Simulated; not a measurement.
**Two runs on Pa**

The cell is COD entry 1537782, as deposited and not checked against the literature; nothing was relaxed. The listed cell was then made from it by scaling, straining or moving an atom.

First run: DFT, PBE, all-electron PAW with datasets made for the crystal, scalar-relativistic.

```yaml
crystal:
  lattice:
    - [-1.9433751146, 1.9433751146, 1.6000783938]
    - [1.9433751146, -1.9433751146, 1.6000783938]
    - [1.9433751146, 1.9433751146, -1.6000783938]
  atoms:
    - { symbol: Pa, position: [0.0, 0.0, 0.0] }
kpoints:
  mp_grid: { grid: [13, 13, 13] }
scf:
  occupations: { method: fermi_dirac, width: 0.05 }
hamiltonian:
  xc: pbe
  pseudopotentials: { kind: all_electron, datasets: crystal }
output:
  forces: true
  stress: true
  eigenvalues: true
  efg: { contact_densities: true }
```

Result: converged; pressure 2.44 GPa; 10 SCF iterations.

Where the f shell is localised, expect the real compound to differ from this run without U.

No spin–orbit coupling, which matters for the heavy atoms here.

The input is then changed:

```diff
@@ -7,7 +7,8 @@
     - { symbol: Pa, position: [0.0, 0.0, 0.0] }
 kpoints:
-  mp_grid: { grid: [13, 13, 13] }
+  mp_grid: { grid: [6, 6, 6] }
 scf:
-  occupations: { method: fermi_dirac, width: 0.05 }
+  occupations: { method: tetrahedron_uncorrected }
+  convergence: { dr2_threshold: 1.0e-09 }
 hamiltonian:
   xc: pbe
```

What does the second run give?

It converged; energy at zero smearing +50.9 meV/atom from the first run; pressure 4.11 GPa; 11 SCF iterations.

The results part of its log:

```
SCF 1 converged in 11 iterations: F = -739898.489986 eV  dr2 = 1.23e-10
  Residual-converged pass: ⟨swp⟩=4.1  Hψ=1200  notcnv=0  max |occ|·‖R‖ = 6.0e-7 eV (tolerance 6.7e-7 eV)  dr2=1.20e-10  dr2_onsite=1.35e-10  max |Δocc| = 4.9e-11
  greatest PAW one-centre occupation: 0.974 electrons in one spin orbital (limit 2), on the Pa atom at site 0 (counted from 0), in its partial waves of l = 0
SCF converged after 11 iterations
Free energy (F): -739898.489986 eV
Harris-Foulkes:  -739898.489986 eV  (|F-HF|=0.00e0)
Internal energy: -739898.487805 eV  (E = F + TS)
E sigma→0 (E₀):  -739898.489986 eV
Entropy (-TS):   -0.002181 eV (-2.181 meV/atom)
Past the cutoff: the bands carry plane waves up to 1.75 times it, of which those up to 1.5 times it add -0.001299 eV an atom, each by itself; the spheres take 0.000293 eV an atom off the energy for waves past 1.75 times it
By the cutoff:   a pressure is off by up to 0.006 GPa (1.2 times the spheres' own share and the shells' term, over an atom's volume, and 0.004 GPa: a bound that held against runs at twice the plane waves)
Past the cutoffs: a stress includes 0.0006 GPa for waves and charges beyond them, in addition to the slope of what the spheres take
In the spheres:  the bands' charges fall short by 6.9e-7 e at most (sound up to 1e-3)
Fermi energy:    27.709174 eV
--- Per-component energies (eV) ---
  The terms above E_closure are by the made datasets' own strengths, without shells solved beside the bands.
--- Forces (eV/Å), atoms counted from 1 ---
  atom   1  Pa     0.00000000     0.00000000     0.00000000
  max |Σ_I F_I| component: 2.47e-32 eV/Å
--- Stress (GPa, compression-positive) ---
        5.443647       0.000000       0.000000
        0.000000       5.443647       0.000000
       -0.000000      -0.000000       1.441265
  P = ⅓ Tr σ = 4.1095 GPa (41.095 kbar)
--- PAW observables at the nuclei: V_zz in 10²¹ V/m², potentials from the cell's mean, atoms counted from 1 ---
  atom   1  Pa V_zz =   +22.831225   η = 0.0000   by run symmetry: allowed
            electrostatic potential = -20824.695252 V   contact ρ = 33707514.416560 e/Å³
--- Band table (eV; the first three rows and the last of 30) ---
  k-point 0: bands = ["-14.0879", "11.3802", "11.3802", "11.8999", "23.2177", "27.3996", "27.3996", "27.6122", "28.4030", "29.7572", "29.7572", "30.6138", "30.7658", "30.8422"]
  k-point 1: bands = ["-13.9764", "10.1220", "11.4453", "11.6616", "24.4601", "27.1232", "27.3572", "28.4062", "28.4943", "29.6487", "29.7386", "29.9386", "30.7627", "30.7809"]
  k-point 2: bands = ["-13.7438", "8.1810", "11.2164", "11.5763", "24.8619", "27.2922", "27.8905", "28.7513", "29.1450", "29.1962", "29.9136", "30.1318", "30.7847", "30.8133"]
  k-point 29: bands = ["-13.2237", "8.3504", "8.3504", "10.0575", "23.5741", "24.3383", "28.3275", "28.9900", "28.9900", "29.3012", "30.1866", "30.1866", "30.3434", "38.1763"]
```

Run times: of two timed runs behind this, the shorter took 3.5 s of wall time and the longer 16 s, on one thread of Intel Xeon Platinum 8488C (Sapphire Rapids). Launch command: `dft run input.yaml --threads 1 --pin off --max-ram 2048MiB --backend cpu --events-out ev --progress --plain --runs-dir out`. The hosts were shared, so the times are rough. The program was a development build.
